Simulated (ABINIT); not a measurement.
# CdSe (F-43m) in ABINIT: further runs

The runs below take CdSe through equation of state, band structure, with LDA, PBEsol.

Everything below comes from runs of ABINIT 10.8.3 (patched build). Logs are shortened: lines on timing, memory, paths and dates and some standing lists are left out, and cuts for length are marked. The log counts tension as positive stress, the text compression.

## (1) The structure

It takes space group F-43m (No. 216, cubic). The conventional cell has a = 6.141 Å, b = 6.141 Å, c = 6.141 Å, α = 90.00°, β = 90.00°, γ = 90.00°. Cd (site symmetry -43m) is surrounded by 4 Se at 2.66 Å. Around Se (site symmetry -43m) lie 4 Cd at 2.66 Å.

Measurements of this composition are mostly on another form, of space group No. 186.

## (2) Equation of state, LDA

run.abi reads:

```
ndtset 7
getwfk -1
scalecart1 3*0.9795861087
scalecart2 3*0.9864848297
scalecart3 3*0.9932883884
scalecart4 3*1.0000000000
scalecart5 3*1.0066227096
scalecart6 3*1.0131594038
scalecart7 3*1.0196128224

pp_dirpath "./"
pseudos "Cd.hgh, Se.hgh"

acell 4.3420191692 4.3420191692 4.3420191692 Angstrom
rprim
     0.0000000000     0.7071067812     0.7071067812
     0.7071067812     0.0000000000     0.7071067812
     0.7071067812     0.7071067812     0.0000000000
ntypat 2
znucl 48 34
natom 2
typat 1 2
xred
     0.0000000000     0.0000000000     0.0000000000
     0.2500000000     0.2500000000     0.2500000000

ecut 20.0

kptopt 1
ngkpt 8 8 8
nshiftk 1
shiftk 0.0 0.0 0.0

ixc 7

nband 8
occopt 3
tsmear 0.00183747

nstep 100
tolvrs 1.0e-10

iomode 3
prtwf 1
prtden 0
prteig 0
prtebands 0
enunit 1
```

Potentials or basis: HGH LDA.

Run with:

```sh
$ abinit run.abi > log 2>&1
```

run.abo:

```text
.Version 10.8.3 of ABINIT
 DATASET    1 : space group F-4 3 m (#216); Bravais cF (face-center cubic)
================================================================================
 Values of the parameters that define the memory need for DATASET  1.
     intxc =       0    ionmov =       0      iscf =       7    lmnmax =       6
     lnmax =       6     mgfft =      36  mpssoang =       3    mqgrid =    3001
     natom =       2  nloc_mem =       1    nspden =       1   nspinor =       1
    nsppol =       1      nsym =      24    n1xccc =       0    ntypat =       2
    occopt =       3   xclevel =       1
       mpw =        1587          nfft =       46656          nkpt =          29
================================================================================
================================================================================
[... 61 lines left out ...]
 DATASET    7 : space group F-4 3 m (#216); Bravais cF (face-center cubic)
================================================================================
 Values of the parameters that define the memory need for DATASET  7.
     intxc =       0    ionmov =       0      iscf =       7    lmnmax =       6
     lnmax =       6     mgfft =      36  mpssoang =       3    mqgrid =    3001
     natom =       2  nloc_mem =       1    nspden =       1   nspinor =       1
    nsppol =       1      nsym =      24    n1xccc =       0    ntypat =       2
    occopt =       3   xclevel =       1
       mpw =        1790          nfft =       46656          nkpt =          29
================================================================================
================================================================================

--------------------------------------------------------------------------------
------------- Echo of variables that govern the present computation ------------
--------------------------------------------------------------------------------
 -outvars: echo values of preprocessed input variables --------
            acell      8.2052270632E+00  8.2052270632E+00  8.2052270632E+00 Bohr
              amu      1.12411000E+02  7.89600000E+01
             ecut      2.00000000E+01 Hartree
           enunit           1
           getwfk          -1
              ixc           7
           jdtset        1    2    3    4    5    6    7
         kptrlatt        8    0    0      0    8    0      0    0    8
          kptrlen1     6.43018116E+01
          kptrlen2     6.47546562E+01
          kptrlen3     6.52012541E+01
          kptrlen4     6.56418165E+01
          kptrlen5     6.60765432E+01
          kptrlen6     6.65056237E+01
          kptrlen7     6.69292378E+01
            natom           2
            nband           8
           ndtset           7
            ngfft          36      36      36
             nkpt          29
            nstep         100
             nsym          24
           ntypat           2
           occopt           3
           prtden           0
        prtebands           0
           prteig           0
            rprim1     0.0000000000E+00  6.9267198023E-01  6.9267198023E-01
                       6.9267198023E-01  0.0000000000E+00  6.9267198023E-01
                       6.9267198023E-01  6.9267198023E-01  0.0000000000E+00
            rprim2     0.0000000000E+00  6.9755011263E-01  6.9755011263E-01
                       6.9755011263E-01  0.0000000000E+00  6.9755011263E-01
                       6.9755011263E-01  6.9755011263E-01  0.0000000000E+00
            rprim3     0.0000000000E+00  7.0236095512E-01  7.0236095512E-01
                       7.0236095512E-01  0.0000000000E+00  7.0236095512E-01
                       7.0236095512E-01  7.0236095512E-01  0.0000000000E+00
            rprim4     0.0000000000E+00  7.0710678120E-01  7.0710678120E-01
                       7.0710678120E-01  0.0000000000E+00  7.0710678120E-01
                       7.0710678120E-01  7.0710678120E-01  0.0000000000E+00
            rprim5     0.0000000000E+00  7.1178974407E-01  7.1178974407E-01
                       7.1178974407E-01  0.0000000000E+00  7.1178974407E-01
                       7.1178974407E-01  7.1178974407E-01  0.0000000000E+00
            rprim6     0.0000000000E+00  7.1641188486E-01  7.1641188486E-01
                       7.1641188486E-01  0.0000000000E+00  7.1641188486E-01
                       7.1641188486E-01  7.1641188486E-01  0.0000000000E+00
            rprim7     0.0000000000E+00  7.2097514092E-01  7.2097514092E-01
                       7.2097514092E-01  0.0000000000E+00  7.2097514092E-01
                       7.2097514092E-01  7.2097514092E-01  0.0000000000E+00
          spgroup         216
           tolvrs      1.00000000E-10
           tsmear      1.83747000E-03 Hartree
            typat      1  2
           xangst1     0.0000000000E+00  0.0000000000E+00  0.0000000000E+00
                       1.5037975081E+00  1.5037975081E+00  1.5037975081E+00
           xangst2     0.0000000000E+00  0.0000000000E+00  0.0000000000E+00
                       1.5143879803E+00  1.5143879803E+00  1.5143879803E+00
           xangst3     0.0000000000E+00  0.0000000000E+00  0.0000000000E+00
                       1.5248323654E+00  1.5248323654E+00  1.5248323654E+00
           xangst4     0.0000000000E+00  0.0000000000E+00  0.0000000000E+00
                       1.5351355993E+00  1.5351355993E+00  1.5351355993E+00
           xangst5     0.0000000000E+00  0.0000000000E+00  0.0000000000E+00
                       1.5453023566E+00  1.5453023566E+00  1.5453023566E+00
           xangst6     0.0000000000E+00  0.0000000000E+00  0.0000000000E+00
                       1.5553370686E+00  1.5553370686E+00  1.5553370686E+00
           xangst7     0.0000000000E+00  0.0000000000E+00  0.0000000000E+00
                       1.5652439412E+00  1.5652439412E+00  1.5652439412E+00
            xcart1     0.0000000000E+00  0.0000000000E+00  0.0000000000E+00
                       2.8417654391E+00  2.8417654391E+00  2.8417654391E+00
            xcart2     0.0000000000E+00  0.0000000000E+00  0.0000000000E+00
                       2.8617785311E+00  2.8617785311E+00  2.8617785311E+00
            xcart3     0.0000000000E+00  0.0000000000E+00  0.0000000000E+00
                       2.8815155586E+00  2.8815155586E+00  2.8815155586E+00
            xcart4     0.0000000000E+00  0.0000000000E+00  0.0000000000E+00
                       2.9009858488E+00  2.9009858488E+00  2.9009858488E+00
            xcart5     0.0000000000E+00  0.0000000000E+00  0.0000000000E+00
                       2.9201982357E+00  2.9201982357E+00  2.9201982357E+00
            xcart6     0.0000000000E+00  0.0000000000E+00  0.0000000000E+00
                       2.9391610931E+00  2.9391610931E+00  2.9391610931E+00
            xcart7     0.0000000000E+00  0.0000000000E+00  0.0000000000E+00
                       2.9578823691E+00  2.9578823691E+00  2.9578823691E+00
             xred      0.0000000000E+00  0.0000000000E+00  0.0000000000E+00
                       2.5000000000E-01  2.5000000000E-01  2.5000000000E-01
            znucl       48.00000   34.00000

================================================================================

 chkinp: Checking input parameters for consistency, jdtset=   1.

 chkinp: Checking input parameters for consistency, jdtset=   2.
[... 33 lines left out ...]
 getcut: wavevector=  0.0000  0.0000  0.0000  ngfft=  36  36  36
         ecut(hartree)=     20.000   => boxcut(ratio)=   2.22479

 getcut : COMMENT -
  Note that boxcut > 2.2 ; recall that boxcut=Gcut(box)/Gcut(sphere) = 2
  is sufficient for exact treatment of convolution.
  Such a large boxcut is a waste : you could raise ecut
  e.g. ecut=   24.748468 Hartrees makes boxcut=2

--- Pseudopotential description ------------------------------------------------
- pspini: atom type   1  psp file is ./Cd.hgh
    3    1    2    0      2001   0.00000      pspcod,pspxc,lmax,lloc,mmax,r2well

 pspatm : COMMENT -
  the projectors are not normalized,
  so that the KB energies are not consistent with
  definition in PRB44, 8503 (1991).
  However, this does not influence the results obtained hereafter.

- pspini: atom type   2  psp file is ./Se.hgh
    3    1    2    0      2001   0.00000      pspcod,pspxc,lmax,lloc,mmax,r2well

 pspatm : COMMENT -
  the projectors are not normalized,
  so that the KB energies are not consistent with
  definition in PRB44, 8503 (1991).
  However, this does not influence the results obtained hereafter.

   6.24417638E+01                                ecore*ucvol(ha*bohr**3)
--------------------------------------------------------------------------------

================================================================================

--- !BeginCycle
iteration_state: {dtset: 1, }
solver: {iscf: 7, nstep: 100, nline: 4, wfoptalg: 0, }
tolerances: {tolvrs: 1.00E-10, }
...
[... 136 lines left out ...]
 getcut: wavevector=  0.0000  0.0000  0.0000  ngfft=  36  36  36
         ecut(hartree)=     20.000   => boxcut(ratio)=   2.20923

 getcut : COMMENT -
  Note that boxcut > 2.2 ; recall that boxcut=Gcut(box)/Gcut(sphere) = 2
  is sufficient for exact treatment of convolution.
  Such a large boxcut is a waste : you could raise ecut
  e.g. ecut=   24.403534 Hartrees makes boxcut=2

--------------------------------------------------------------------------------

-inwffil : will read wavefunctions from disk file runo_DS1_WFK.nc

================================================================================
[... 852 lines left out ...]
-Cartesian components of stress tensor (GPa)         [Pressure= -1.2108E+01 GPa]
- sigma(1 1)=  1.21080255E+01  sigma(3 2)=  0.00000000E+00
- sigma(2 2)=  1.21080255E+01  sigma(3 1)=  0.00000000E+00
- sigma(3 3)=  1.21080255E+01  sigma(2 1)=  0.00000000E+00

== END DATASET(S) ==============================================================
================================================================================

 -outvars: echo values of variables after computation  --------
            acell      8.2052270632E+00  8.2052270632E+00  8.2052270632E+00 Bohr
           etotal1    -1.0596986085E+01
           etotal2    -1.0594395118E+01
           etotal3    -1.0591692836E+01
           etotal4    -1.0588888512E+01
           etotal5    -1.0586003593E+01
           etotal6    -1.0583039456E+01
           etotal7    -1.0580047006E+01
            fcart1    -0.0000000000E+00 -0.0000000000E+00 -0.0000000000E+00
                      -0.0000000000E+00 -0.0000000000E+00 -0.0000000000E+00
            fcart2    -0.0000000000E+00 -0.0000000000E+00 -0.0000000000E+00
                      -0.0000000000E+00 -0.0000000000E+00 -0.0000000000E+00
            fcart3    -0.0000000000E+00 -0.0000000000E+00 -0.0000000000E+00
                      -0.0000000000E+00 -0.0000000000E+00 -0.0000000000E+00
            fcart4    -0.0000000000E+00 -0.0000000000E+00 -0.0000000000E+00
                      -0.0000000000E+00 -0.0000000000E+00 -0.0000000000E+00
            fcart5    -0.0000000000E+00 -0.0000000000E+00 -0.0000000000E+00
                      -0.0000000000E+00 -0.0000000000E+00 -0.0000000000E+00
[... 38 lines left out ...]
                       0.0000000000E+00  0.0000000000E+00  0.0000000000E+00
           xangst1     0.0000000000E+00  0.0000000000E+00  0.0000000000E+00
                       1.5037975081E+00  1.5037975081E+00  1.5037975081E+00
           xangst2     0.0000000000E+00  0.0000000000E+00  0.0000000000E+00
                       1.5143879803E+00  1.5143879803E+00  1.5143879803E+00
           xangst3     0.0000000000E+00  0.0000000000E+00  0.0000000000E+00
                       1.5248323654E+00  1.5248323654E+00  1.5248323654E+00
           xangst4     0.0000000000E+00  0.0000000000E+00  0.0000000000E+00
                       1.5351355993E+00  1.5351355993E+00  1.5351355993E+00
           xangst5     0.0000000000E+00  0.0000000000E+00  0.0000000000E+00
                       1.5453023566E+00  1.5453023566E+00  1.5453023566E+00
           xangst6     0.0000000000E+00  0.0000000000E+00  0.0000000000E+00
                       1.5553370686E+00  1.5553370686E+00  1.5553370686E+00
           xangst7     0.0000000000E+00  0.0000000000E+00  0.0000000000E+00
                       1.5652439412E+00  1.5652439412E+00  1.5652439412E+00
             xred      0.0000000000E+00  0.0000000000E+00  0.0000000000E+00
                       2.5000000000E-01  2.5000000000E-01  2.5000000000E-01
 Calculation completed.
```

Wall time 54 s (1 thread of Arm Neoverse V2, shared host); peak memory 0.12 GiB.

What came out:

| Property | Result |
| --- | --- |
| Equilibrium volume | outside the volumes run |

Energy against volume, from the lowest point:
```
volume (Å³/atom)  energy (meV/atom)
          27.206               0.00
          27.784              35.25
          28.363              72.02
          28.942             110.17
          29.521             149.42
          30.100             189.75
          30.679             230.47
```

Caveat: the cutoff is too short for stress, so the log's stress isn't used; HGH potentials are hard and often keep d shells in the core, so these values are rough.

## (3) Band structure, PBEsol

run.abi reads:

```
ndtset 2

pp_dirpath "./"
pseudos "Cd.GGA_PBE-JTH.xml, Se.GGA_PBE-JTH.xml"

acell 4.3420191692 4.3420191692 4.3420191692 Angstrom
rprim
     0.0000000000     0.7071067812     0.7071067812
     0.7071067812     0.0000000000     0.7071067812
     0.7071067812     0.7071067812     0.0000000000
ntypat 2
znucl 48 34
natom 2
typat 1 2
xcart
     0.0000000000     0.0000000000     0.0000000000
     1.5351355993     1.5351355993     1.5351355993 Angstrom

ecut 462.593566 eV
pawecutdg 34.0

ixc -116133

occopt 3
tsmear 0.00183747

nstep 100

iomode 3
prtwf 0
prteig 0
prtebands 0
enunit 1
prtden1 1

kptopt1 1
ngkpt1 8 8 8
nshiftk1 1
shiftk1 0.0 0.0 0.0
nband1 13
tolvrs1 1.0e-9

iscf2 -2
getden2 1
nband2 17
nbdbuf2 2
tolwfr2 1.0e-12
kptopt2 -9
ndivsm2 5
prteig2 1
kptbounds2
     0.0000000000     0.0000000000     0.0000000000
     0.5000000000     0.0000000000     0.5000000000
     0.5000000000     0.2500000000     0.7500000000
     0.3750000000     0.3750000000     0.7500000000
     0.0000000000     0.0000000000     0.0000000000
     0.5000000000     0.5000000000     0.5000000000
     0.6250000000     0.2500000000     0.6250000000
     0.5000000000     0.2500000000     0.7500000000
     0.5000000000     0.5000000000     0.5000000000
     0.3750000000     0.3750000000     0.7500000000
```

Potentials or basis: JTH PAW PBE v2.0.

Run with:

```sh
$ abinit run.abi > log 2>&1
```

Run time: 89 s. Hardware: 1 thread of Arm Neoverse V2, shared host; peak memory 0.13 GiB.

It converged, with:

- Free energy: -1555.9591 eV
- Band gap on the k mesh: 0.42 eV, direct
- Valence electrons inside the program's atomic spheres: Cd 10.44; Se 3.93

Levels at the corners of the path, in eV from the valence-band top:
```csv
point,band 6,band 7,band 8,band 9,band 10,band 11,band 12,band 13
Γ,-7.47,0.00,0.00,0.00,0.42,5.85,5.85,5.85
X,-7.13,-4.01,-1.79,-1.79,3.06,3.64,7.75,8.82
W,-7.02,-3.91,-2.16,-2.14,4.85,5.11,6.31,7.47
K,-7.05,-3.94,-2.44,-1.46,3.60,5.00,7.75,8.06
Γ,-7.47,0.00,0.00,0.00,0.42,5.85,5.85,5.85
L,-7.19,-4.29,-0.72,-0.72,2.24,6.36,6.36,7.19
U,-7.05,-3.94,-2.44,-1.46,3.60,5.00,7.75,8.06
W,-7.02,-3.91,-2.16,-2.14,4.85,5.11,6.31,7.47
L,-7.19,-4.29,-0.72,-0.72,2.24,6.36,6.36,7.19
K,-7.05,-3.94,-2.44,-1.46,3.60,5.00,7.75,8.06
```

Caveat: the cutoff is too short for stress, so the log's stress isn't used; the PAW data sets were made with another functional, which shifts forces and pressure a little.

## (4) Equation of state, LDA

run.abi reads:

```
# Datasets: one volume each
ndtset 7
getwfk -1
scalecart1 3*0.9795861087
scalecart2 3*0.9864848297
scalecart3 3*0.9932883884
scalecart4 3*1.0000000000
scalecart5 3*1.0066227096
scalecart6 3*1.0131594038
scalecart7 3*1.0196128224

# Pseudopotentials
pp_dirpath "./"
pseudos "Cd.LDA_PW-JTH.xml, Se.LDA_PW-JTH.xml"

# Structure
acell 3*1.0
rprim
     0.0000000000     5.8019716937     5.8019716937
     5.8019716937     0.0000000000     5.8019716937
     5.8019716937     5.8019716937     0.0000000000
ntypat 2
znucl 48 34
natom 2
typat 1 2
xred
     0.0000000000     0.0000000000     0.0000000000
     0.2500000000     0.2500000000     0.2500000000

# Plane-wave basis
ecut 12.0
pawecutdg 24.0

# k points
kptopt 1
ngkpt 8 8 8
nshiftk 1
shiftk 0.0 0.0 0.0

# Exchange and correlation
ixc 7

# Bands and occupations
nband 13
occopt 3
tsmear 0.00183747

# SCF cycle
nstep 100
tolvrs 1.0e-9

# Output
iomode 3
prtwf 1
prtden 0
prteig 0
prtebands 0
enunit 1
```

Potentials or basis: JTH PAW LDA v2.0.

Run with:

```sh
$ abinit run.abi > log 2>&1
```

Wall time 60 s (1 thread of Arm Neoverse V2, shared host); peak memory 0.12 GiB.

It converged, with:

```yaml
Equilibrium_volume: "27.07 Å³/atom (rough: see the caveat)"
Bulk_modulus: 53 GPa (rough)
```

Energy against volume, from the lowest point:
```tsv
volume (Å³/atom)	energy (meV/atom)
27.206	0.00
27.784	2.87
28.363	9.82
28.942	19.32
29.521	32.00
30.100	49.06
30.679	66.62
```

Caveat: the cutoff is too short for stress, so the log's stress isn't used; pressures at fixed basis lie under the slope of the energies; the fit is doubtful: noisy points or a state that changes with volume; the minimum lies near or beyond the end of the volumes run.
